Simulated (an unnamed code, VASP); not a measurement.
Given: the input of a run of the unnamed code on Co.

The input input.yaml:

```yaml
crystal:
  lattice:
    - [2.4365880777, 0.0, 0.0]
    - [-1.2182940388, 2.1101471738, 0.0]
    - [0.0, 0.0, 3.9803419532]
  atoms:
    - { symbol: Co, position: [0.3333333333, 0.6666666667, 0.740139], spin: 2.0 }
    - { symbol: Co, position: [0.6666666667, 0.3333333333, 0.259861], spin: 2.0 }
hamiltonian:
  xc: pbesol
  pseudopotentials: { kind: paw }
magnetization:
  spin_polarized: true
kpoints:
  mp_grid: { grid: [12, 12, 7] }
scf:
  occupations: { method: fermi_dirac, width: 0.05 }
output:
  forces: true
  stress: true
  eigenvalues: true
```

Potentials or basis: unnamed-code PAW.

Launch:

```bash
$ dft run input.yaml --threads 1 --pin off --max-ram 3584MiB --backend cpu --events-out ev --progress --plain --runs-dir out
```

Question: Translate it to VASP 6.6.1. Potentials there: VASP PAW PBE potentials, release 64 (Co).

Answer: As run (the cutoff follows the program's own potentials):

The input INCAR:

```
  ALGO = Normal
  EDIFF = 1E-6
  ENCUT = 520
  GGA = PS
  ISIF = 2
  ISMEAR = -1
  ISPIN = 2
  LASPH = T
  LCHARG = F
  LMAXMIX = 4
  LORBIT = 11
  LREAL = F
  LWAVE = F
  MAGMOM = 2 2
  NBANDS = 20
  NELM = 150
  PREC = Accurate
  SIGMA = 0.05
```

File KPOINTS:

```
k-points
0
Gamma
  12 12 7
```

The input POSCAR:

```
Co
1.0
    2.4365880777      0.0000000000      0.0000000000
   -1.2182940388      2.1101471738      0.0000000000
    0.0000000000      0.0000000000      3.9803419532
Co
2
Direct
    0.3333333333      0.6666666667      0.7401390000
    0.6666666667      0.3333333333      0.2598610000
```

Potentials or basis: VASP PAW PBE potentials, release 64 (Co).

Launch:

```sh
$ cat potpaw_PBE.64/Co/POTCAR > POTCAR
$ mpirun -np 1 vasp_std > vasp.out
```

Both were run:

|  | VASP | unnamed code | unnamed code less VASP |
| --- | --- | --- | --- |
| gap on the k mesh at the Fermi level (eV) | none | none | - |
| pressure (GPa) | 3.2 | 4.3 | +1.09 |
| largest component of the traceless stress (GPa) | 2.06 | 2.13 | +0.070 |
| rms of the force components (eV/Å) | 0.379 | 0.387 | +0.0075 |
| net moment per atom (μB) | 1.55 | 1.56 | +0.007 |
| size of the moment on the site where the two differ most (μB) | 1.55 | 1.62 | +0.067 |

Site moments also hang on the region over which each program counts them. Atom by atom the forces differ by 0.008 eV/Å (rms over components). A gap of «none» marks a metal or a gap that the smearing closes. With one functional, cell and mesh, what is left measures potentials, basis and numerics. The two sets of potentials don't hold the same shells in valence.

Caveats: the PAW data sets were made with another functional, which shifts forces and pressure a little (VASP); the PAW data sets come from PBE, with cores solved anew for the run's functional, which leaves a small shift of forces and pressure (unnamed code).

Cost of the runs:

|  | unnamed code | VASP |
| --- | --- | --- |
| wall time | 5.7 s | not given |
| run on | 1 thread | 1 core |
| processor | Intel Xeon at 2.3 GHz | Intel Xeon Platinum 8488C (Sapphire Rapids) |
| launch command | `dft run input.yaml --threads 1 --pin off --max-ram 3584MiB --backend cpu --events-out ev --progress --plain --runs-dir out` | `mpirun -np 1 vasp_std > vasp.out` |

Each run was timed once on a host shared with other jobs, which can slow it. A time includes anything else that the run computed. The unnamed code was a development build.
